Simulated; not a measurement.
**Relaxation of Si12HO24**

All numbers below come from DFT PBE, scalar-relativistic, plane waves, PAW. Run with 420 eV cutoff, 2×2×2 k-mesh, shifted by half a step, Gaussian smearing of 0.01 eV, no spin polarisation.

What was changed: H interstitial, charge +1, atoms relaxed at the host's cell.

In a supercell of 37 atoms the defect feels its periodic images.

Spin polarisation was left out.

Command:

```bash
dft run input.yaml --threads 4 --pin off --max-ram 10240MiB --backend cpu --events-out ev --progress --plain --runs-dir out
```

Input:

```yaml
crystal:
  lattice:
    - [2.5100214671, 4.3474847092, -5.5094745679]
    - [2.5100214671, 4.3474847092, 5.5094745679]
    - [7.5300644014, -4.3474847091, 0.0]
  atoms:
    - { symbol: Si, position: [0.7714050958, 0.7593516471, 1.0035409426] }
    - { symbol: Si, position: [0.023083079, 0.00576858, 0.4986345937] }
    - { symbol: Si, position: [0.2683406846, 0.262560581, 0.9998209865] }
    - { symbol: Si, position: [0.5147849579, 0.5139403373, 0.5046504597] }
    - { symbol: Si, position: [0.0486055338, 0.6992366951, 0.261863545] }
    - { symbol: Si, position: [0.2979005168, 0.9545145654, 0.7600533586] }
    - { symbol: Si, position: [0.5405043374, 0.2051315771, 0.2640994778] }
    - { symbol: Si, position: [0.7895092929, 0.4507103771, 0.7670063117] }
    - { symbol: Si, position: [0.9596272429, 0.2804646064, 0.2362494598] }
    - { symbol: Si, position: [0.2083667953, 0.539818279, 0.7415759914] }
    - { symbol: Si, position: [0.463323493, 0.7887221694, 0.2431602865] }
    - { symbol: Si, position: [0.7143285111, 0.0316102261, 0.7393840798] }
    - { symbol: O, position: [0.7725199422, 0.559546867, 0.9279457958] }
    - { symbol: O, position: [0.0307884728, 0.8067718481, 0.4231062828] }
    - { symbol: O, position: [0.2838438624, 0.0688907858, 0.9175547008] }
    - { symbol: O, position: [0.5219400253, 0.318586108, 0.4221591212] }
    - { symbol: O, position: [0.2994822506, 0.4244343542, 0.8746464148] }
    - { symbol: O, position: [0.5517184034, 0.6746382274, 0.3788935998] }
    - { symbol: O, position: [0.8030051736, 0.9153043826, 0.8731743775] }
    - { symbol: O, position: [0.0518569994, 0.1586500626, 0.3649095692] }
    - { symbol: O, position: [0.9997782067, 0.4639448559, 0.7142565817] }
    - { symbol: O, position: [0.2579160417, 0.7069968113, 0.2080641369] }
    - { symbol: O, position: [0.5068910731, 0.9542831953, 0.7060278113] }
    - { symbol: O, position: [0.7495012436, 0.2087298831, 0.2082451596] }
    - { symbol: O, position: [0.0684302233, 0.2635935684, 0.0752798751] }
    - { symbol: O, position: [0.3159111165, 0.5218424608, 0.5803772434] }
    - { symbol: O, position: [0.5775626633, 0.7747390231, 0.0855695135] }
    - { symbol: O, position: [0.8279177817, 0.0130011962, 0.5813915177] }
    - { symbol: O, position: [0.972790062, 0.4906484286, 0.2892257202] }
    - { symbol: O, position: [0.2160203612, 0.7491687959, 0.7952414921] }
    - { symbol: O, position: [0.4632757248, 0.9976696531, 0.2973902873] }
    - { symbol: O, position: [0.7177148533, 0.2406220654, 0.7951290247] }
    - { symbol: O, position: [0.9330227212, 0.7903652803, 0.1289657608] }
    - { symbol: O, position: [0.1840182935, 0.0428716316, 0.6241590354] }
    - { symbol: O, position: [0.4240359232, 0.2938100804, 0.1304216039] }
    - { symbol: O, position: [0.6678344134, 0.542892694, 0.6382213206] }
    - { symbol: H, position: [-0.1621387055, 0.3282514334, 0.5021045608] }
  host:
    lattice:
      - [5.0200429343, 0.0, 0.0]
      - [-2.5100214672, 4.3474847091, 0.0]
      - [0.0, 0.0, 5.5094745679]
    atoms:
      - { symbol: Si, position: [0.5234748559, 0.5234748559, 0.0] }
      - { symbol: Si, position: [0.0, 0.4765251441, 0.6666666667] }
      - { symbol: Si, position: [0.4765251441, 0.0, 0.3333333333] }
      - { symbol: O, position: [0.2557642103, 0.4144596229, 0.7945742508] }
      - { symbol: O, position: [0.5855403771, 0.8413045874, 0.1279075841] }
      - { symbol: O, position: [0.1586954126, 0.7442357897, 0.4612409175] }
      - { symbol: O, position: [0.4144596229, 0.2557642103, 0.2054257492] }
      - { symbol: O, position: [0.7442357897, 0.1586954126, 0.5387590825] }
      - { symbol: O, position: [0.8413045874, 0.5855403771, 0.8720924159] }
total_charge: 1
basis:
  ecutwfc: 420
  xc_grid: 2
kpoints:
  mp_grid: { grid: [2, 2, 2], shift: [0.5, 0.5, 0.5] }
hamiltonian:
  xc: pbe
scf:
  occupations: { method: gaussian, width: 0.01 }
output:
  forces: true
  stress: false
  eigenvalues: true
  charged_corrections:
    defect_position: [0.13541667, 0.30208333, 0.5625]
    epsilon: [[4.5605, 0.0, 0.0], [0.0, 4.5605, 0.0], [0.0, 0.0, 4.7897]]
  write_density: true
  write_potential: true
  elf: true
  volumetric_format: npy
relax:
  adjacent_minimum: "off"
  f_tol: 0.025
  max_steps: 45
```

F is the free energy.

Steps:

```
step F − F(1) (eV) largest force component (eV/Å)
   1         0.0000                           1.334
   2        -0.2559                           1.269
   3        -0.5530                           1.368
   4        -0.9261                           1.600
   5        -1.3786                           1.857
   6        -1.8894                           2.060
   7        -2.4126                           2.110
   8        -3.1514                           1.694
   9        -3.3952                           2.011
  10        -3.9455                           0.920
  11        -3.8871                           3.914
  12        -4.1392                           0.516
  13        -4.2119                           0.123
  14        -4.2146                           0.103
  15        -4.2212                           0.047
  16        -4.2208                           0.125
  17        -4.2223                           0.012
```

Relaxed structure:

```xyz
37
Lattice="2.5100 4.3475 -5.5095 2.5100 4.3475 5.5095 7.5301 -4.3475 0.0000" Properties=species:S:1:pos:R:3 pbc="T T T"
Si   11.3854    2.2623   -0.0797
Si    3.8640   -2.1208   -0.0976
Si    8.8454   -2.1082   -0.0118
Si    6.2347    2.3000   -0.0191
Si    3.8873    2.0125    3.5768
Si    8.9060    2.0622    3.6468
Si    3.7613    2.1075   -1.8665
Si    8.7879    2.0503   -1.8052
Si    4.9689    4.3033   -3.7322
Si    7.4110    0.0983    1.7882
Si    4.8270    4.3670    1.7836
Si    7.4717   -0.0227   -3.7695
O    10.2892    1.9572   -1.2709
O     5.3532    1.7616    4.2339
O     7.8010   -2.6427   -1.1359
O     5.1857    1.7815   -1.1366
O     8.1968   -0.7948    0.7268
O     5.8171    3.7008    0.6649
O    10.9822    3.6589    0.6441
O     3.3325   -0.7665    0.6175
O     8.7291    3.4562   -2.8774
O     3.9174    3.2068    2.4755
O     9.0904    3.2078    2.5077
O     3.9778    3.2759   -2.9740
O     1.5430    1.1329    1.1485
O     6.3916    1.1534    1.1378
O     3.8338    5.4130    1.0213
O     6.4843    1.0394   -4.4962
O     6.0848    4.9193   -2.6777
O     8.3704    0.6879    2.9263
O     5.7248    5.1079    2.9203
O     8.4025    0.7730   -2.6783
O     5.3071    6.7251   -0.7878
O     5.3198   -1.7961   -0.7475
O     2.7077    2.6457   -0.7386
O     7.7099    2.4935   -0.7035
H     5.3532   -0.3931    2.7043
```

The run converged. The run took 110 s on 4 threads of Intel(R) Xeon(R) 6975P-C (Granite Rapids) (shared host), peak memory 1.4 GiB.